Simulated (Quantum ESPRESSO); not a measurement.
A run of Quantum ESPRESSO 7.5:

File pw.in:

```
&CONTROL
  calculation = 'scf'
  prefix = 'pwscf'
  outdir = './tmp'
  pseudo_dir = './pseudo'
  tprnfor = .true.
  tstress = .true.
  disk_io = 'low'
/
&SYSTEM
  ibrav = 0
  nat = 5
  ntyp = 3
  ecutwfc = 84
  nbnd = 28
  occupations = 'smearing'
  smearing = 'fd'
  degauss = 0.00367493
/
&ELECTRONS
  conv_thr = 1d-09
  electron_maxstep = 120
  mixing_beta = 0.5
/
ATOMIC_SPECIES
Nb    92.9064 Nb.upf
K     39.0983 K.upf
O     15.9990 O.upf
CELL_PARAMETERS angstrom
   4.0291827800    0.0000000000    0.0000000000
   0.0000000000    4.0291827800    0.0000000000
   0.0000000000    0.0000000000    4.0291827800
ATOMIC_POSITIONS crystal
Nb     0.5000000000    0.5000000000    0.5000000000
K      0.0000000000    0.0000000000    0.0000000000
O      0.5000000000    0.5000000000    0.0000000000
O      0.5000000000    0.0000000000    0.5000000000
O      0.0000000000    0.5000000000    0.5000000000
K_POINTS automatic
6 6 6 1 1 1
```

scf2.in

```
&CONTROL
  calculation = 'scf'
  prefix = 'pwscf'
  outdir = './tmp'
  pseudo_dir = './pseudo'
  tprnfor = .true.
  tstress = .true.
  disk_io = 'low'
/
&SYSTEM
  ibrav = 0
  nat = 5
  ntyp = 3
  ecutwfc = 84
  nbnd = 28
  occupations = 'fixed'
/
&ELECTRONS
  conv_thr = 1d-13
  electron_maxstep = 120
  mixing_beta = 0.5
  startingpot = 'file'
  startingwfc = 'file'
/
ATOMIC_SPECIES
Nb    92.9064 Nb.upf
K     39.0983 K.upf
O     15.9990 O.upf
CELL_PARAMETERS angstrom
   4.0291827800    0.0000000000    0.0000000000
   0.0000000000    4.0291827800    0.0000000000
   0.0000000000    0.0000000000    4.0291827800
ATOMIC_POSITIONS crystal
Nb     0.5000000000    0.5000000000    0.5000000000
K      0.0000000000    0.0000000000    0.0000000000
O      0.5000000000    0.5000000000    0.0000000000
O      0.5000000000    0.0000000000    0.5000000000
O      0.0000000000    0.5000000000    0.5000000000
K_POINTS automatic
6 6 6 1 1 1
```

The input ph.in:

```
phonons of KNbO3
&INPUTPH
  prefix = 'pwscf'
  outdir = './tmp'
  tr2_ph = 1d-16
  fildyn = 'dyn'
  niter_ph = 60
  alpha_mix(1) = 0.7
  epsil = .true.
/
0.0000000000 0.0000000000 0.0000000000
```

The input dynmat.in:

```
&INPUT
  fildyn = 'dyn'
  asr = 'crystal'
  lperm = .true.
  filout = 'dynmat.disp'
  fileig = 'dynmat.eig'
/
```

dynmat_lo.in

```
&INPUT
  fildyn = 'dyn'
  asr = 'crystal'
  filout = 'dynmat_lo.disp'
  fileig = 'dynmat_lo.eig'
  q(1) = 0
  q(2) = 0
  q(3) = 1
/
```

Potentials or basis: PseudoDojo 0.4.1 SR PBEsol standard.

Command:

```console
$ OMP_NUM_THREADS=1 pw.x -in pw.in > pw.out
$ OMP_NUM_THREADS=1 pw.x -in scf2.in > scf2.out
$ OMP_NUM_THREADS=1 ph.x -in ph.in > ph.out
$ OMP_NUM_THREADS=1 dynmat.x -in dynmat.in > dynmat.out
$ OMP_NUM_THREADS=1 dynmat.x -in dynmat_lo.in > dynmat_lo.out
```

Hardware: 1 thread of Arm Neoverse V2 (shared host).

Problem. Estimate the wall time of this run.

Solution. Run time: 16 min on 1 thread of Arm Neoverse V2, with other jobs on the host, peak memory 0.11 GiB. Counts: scf iterations 18, k pools 1, bands 28, k points 10, g dense 45961.
